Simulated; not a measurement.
HfRu under strains and displacements

Method: DFT PBE, scalar-relativistic, plane waves, PAW.

Plane waves to 420 eV, a k mesh through Γ of 14×14×14 on the computed 2-atom cell and Gaussian smearing (0.10 eV); no spin polarisation.

Reference cell:

```yaml
crystal:
  lattice:
    - [3.22500, 0.00000, 0.00000]
    - [0.00000, 3.22500, 0.00000]
    - [0.00000, 0.00000, 3.22500]
  atoms:
    - { symbol: Hf, position: [0.00000, 0.00000, 0.00000] }
    - { symbol: Ru, position: [0.50000, 0.50000, 0.50000] }
```

Each variant moves atoms of this cell by the vectors given, if any (Å), and then applies a symmetric strain (tensor components, Cartesian axes). The reference cell isn't relaxed at this level. Energies are per atom at zero smearing, counted from the lowest variant. Pressure is positive in compression.

1. strain (xx yy zz yz xz xy, %) 0.17 0.17 0.17 0.00 0.00 0.00
2. strain (xx yy zz yz xz xy, %) 0.88 0.88 0.88 0.00 0.00 0.00
3. strain (xx yy zz yz xz xy, %) 2.33 2.33 2.33 0.00 0.00 0.00

```tsv
result	ΔE (meV/atom)	P (GPa)
A	0.0	-0.96
B	22.5	-8.44
C	2.6	3.28
```

Which variant gave which result?

A is 2, B is 3, C is 1. The pressure falls as the cell grows: from the smallest volume to the largest the variants are 1, 2, 3.

Spin–orbit coupling is left out, which can shift energies with elements as heavy as these.

Timing: 3 timed runs behind this (PBE single point; inputs of 2 atoms) took 4.5 to 5.8 s of wall time each, on one thread (processor not recorded). The program was a development build.
